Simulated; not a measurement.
Crystal: NaBi.

```
Bi Na
1.0
     3.40520    0.00000    0.00000
     0.00000    3.40520    0.00000
     0.00000    0.00000    4.86714
Bi Na
1 1
Direct
  0.00000 0.00000 0.00000
  0.50000 0.50000 0.50000
```

The cell is a database's computed one.

* Program: an electronic-structure code
* Task: relaxation of cell and atoms
* Functional: RPBE
* Potentials or basis: all-electron LAPW, scalar-relativistic
* Basis error allowed: 0.001 eV/atom
* k mesh: 8 × 8 × 6
* Occupations: fermi-dirac, width 0.05 eV
* Spin: no spin polarisation

At the start: volume 28.22 Å³/atom.

Task: Where does the relaxation end?

Result: Over 5 steps the energy falls by 12.4 meV/atom and the volume is 30.21 Å³/atom (+7.1 %); space group P4/mmm (No. 123, to 0.05 Å).

The path:
| step | energy change (eV) | largest force (eV/Å) | volume (Å³) |
| --- | --- | --- | --- |
| 1 | 0.0000 | 0.0000 | 56.44 |
| 2 | -0.0233 | 0.0000 | 59.40 |
| 3 | -0.0248 | 0.0000 | 60.27 |
| 4 | -0.0248 | 0.0000 | 60.42 |
| 5 | -0.0248 | 0.0000 | 60.42 |

Final structure:
```yaml
crystal:
  lattice:
    - [3.48363, 0.00000, 0.00000]
    - [0.00000, 3.48363, 0.00000]
    - [0.00000, 0.00000, 4.97855]
  atoms:
    - { symbol: Bi, position: [0.00000, 0.00000, 0.00000] }
    - { symbol: Na, position: [0.50000, 0.50000, 0.50000] }
```

The RPBE cell relaxation behind this (2 atoms in its input) took 38 s of wall time on one thread of Arm Neoverse V2, with a peak memory of 0.37 GiB. Command: `dft run input.yaml --threads 1 --pin off --max-ram 3072MiB --backend cpu --events-out ev --progress --plain --runs-dir out`. The host was shared with other jobs. The program was a development build.
